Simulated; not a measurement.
**ZrTiN2: relaxation of cell and atoms with PBEsol**

ZrTiN2:

```
CELL_PARAMETERS angstrom
1.57391 0.90870 5.11815
-1.57391 0.90870 5.11815
0.00000 -1.81740 5.11815
ATOMIC_POSITIONS crystal
Zr 0.50000 0.50000 0.50000
Ti 0.00000 0.00000 0.00000
N 0.25633 0.25633 0.25633
N 0.74367 0.74367 0.74367
```

The cell comes from a database or a generator and needn't be the stable form of this composition.

```json
{"Program": "unnamed code", "Task": "relaxation of cell and atoms", "Functional": "PBEsol", "Potentials or basis": "built-in PAW", "Cutoff": "420 eV (not typed: the program's choice for these potentials)", "k mesh": "10 × 10 × 10", "Occupations": "fermi-dirac, width 0.05 eV", "Spin": "no spin polarisation"}
```

```
Relaxed volume                         : 10.55 Å³/atom
Relaxed cell                           : a = 5.367 Å, b = 5.367 Å, c = 5.367 Å, α = 33.62°, β = 33.62°, γ = 33.62°
Space group after relaxing (to 0.05 Å) : R-3m (No. 166)
Energy gained by relaxing              : 14.7 meV/atom
Ionic steps                            : 8
Pressure after relaxing                : 0.0 GPa
Band gap on the k mesh                 : none (metal or under the smearing width)
```

The path:
| step | energy change (eV) | largest force (eV/Å) | volume (Å³) |
| --- | --- | --- | --- |
| 1 | 0.0000 | 0.2016 | 43.92 |
| 2 | -0.0556 | 0.2402 | 41.75 |
| 3 | -0.0623 | 0.0317 | 42.29 |
| 4 | -0.0625 | 0.0261 | 42.27 |
| 5 | -0.0628 | 0.0000 | 42.23 |
| 6 | -0.0589 | 0.0006 | 42.23 |
| 7 | -0.0590 | 0.0001 | 42.21 |
| 8 | -0.0589 | 0.0001 | 42.21 |

Final structure:
```
CELL_PARAMETERS angstrom
1.55193 0.89601 5.05859
-1.55193 0.89601 5.05859
0.00000 -1.79202 5.05859
ATOMIC_POSITIONS crystal
Zr 0.50000 0.50000 0.50000
Ti 0.00000 0.00000 0.00000
N 0.25590 0.25590 0.25590
N 0.74410 0.74410 0.74410
```

Levels at points of the mesh, in eV from the Fermi level:
```
              k point  band 14  band 15  band 16  band 17  band 18  band 19  band 20  band 21
   (0.00, 0.00, 0.00)    -2.33    -2.33    -2.26    -0.53    -0.53    -0.53     1.02     1.02
  (0.00, 0.00, -0.50)    -4.76    -4.56    -4.43    -0.46    -0.39     1.74     1.96     3.78
 (0.00, -0.50, -0.50)    -5.09    -3.39    -3.20    -3.10     1.64     1.87     2.45     2.47
(-0.50, -0.50, -0.50)    -4.60    -4.36    -4.36     0.37     0.37     0.54     0.84     1.39
```

Run time: 30 s on 2 threads of Arm Neoverse V1 (shared host), peak memory 0.43 GiB.

Caveat: the plane-wave basis is chosen anew once the cell has moved, so the energies of steps on either side of that aren't comparable; the pressure holds a Pulay correction of +0.4 GPa for the finite cutoff; the PAW data sets come from PBE, with cores solved anew for the run's functional, which leaves a small shift of forces and pressure.
